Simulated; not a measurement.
## GaP: stable or not

It was relaxed at this level from a Materials Project cell.

All numbers below come from an electronic-structure code, DFT PBE, scalar-relativistic, plane waves, PAW. Cutoff 420 eV, Γ-centred 12×12×4 mesh (4-atom cell), Gaussian smearing of 0.02 eV, no spin polarisation.

```
Ga P
1.0
     3.88110    0.00000    0.00000
    -1.94055    3.36113    0.00000
     0.00000    0.00000    6.39383
Ga P
2 2
Direct
  0.66667 0.33333 0.49995
  0.33333 0.66667 0.99995
  0.66667 0.33333 0.87405
  0.33333 0.66667 0.37405
```

Energies over the elements count from the elements' standard structures at the same level, with no fitted energy shifts. The references include black phosphorus.

Task: These tests were run: energy against the elements; random kick, then relaxation without symmetry; phonons on a 2×2×1 q mesh; elastic tensor. What do they show?

Result:

```tsv
test	result
energy against the elements	−0.424 eV/atom
random kick, then relaxation without symmetry	returns
phonons on a 2×2×1 q mesh	no imaginary mode on the mesh
elastic tensor	least eigenvalue 42 GPa
```

It fails none of these tests. Competing phases weren't compared here.

The reference form of P is held partly by dispersion forces, which this level lacks. The kick test ran on a coarse mesh. The run for the phonons used a 12×12×4 k mesh. The run for the elastic tensor used a 12×12×4 k mesh.

Wall time of the runs, where recorded: PBE single point (4 atoms), 8.1 s; PBE cell relaxation (4 atoms), 99 s; PBE phonon run, 19 min; PBE elastic-constant run (4 atoms), 25 min. They ran on one thread of AMD EPYC (Zen 3). The times give a sense of scale, and aren't a controlled comparison. The hosts were shared, so the times are rough. The program was a development build.
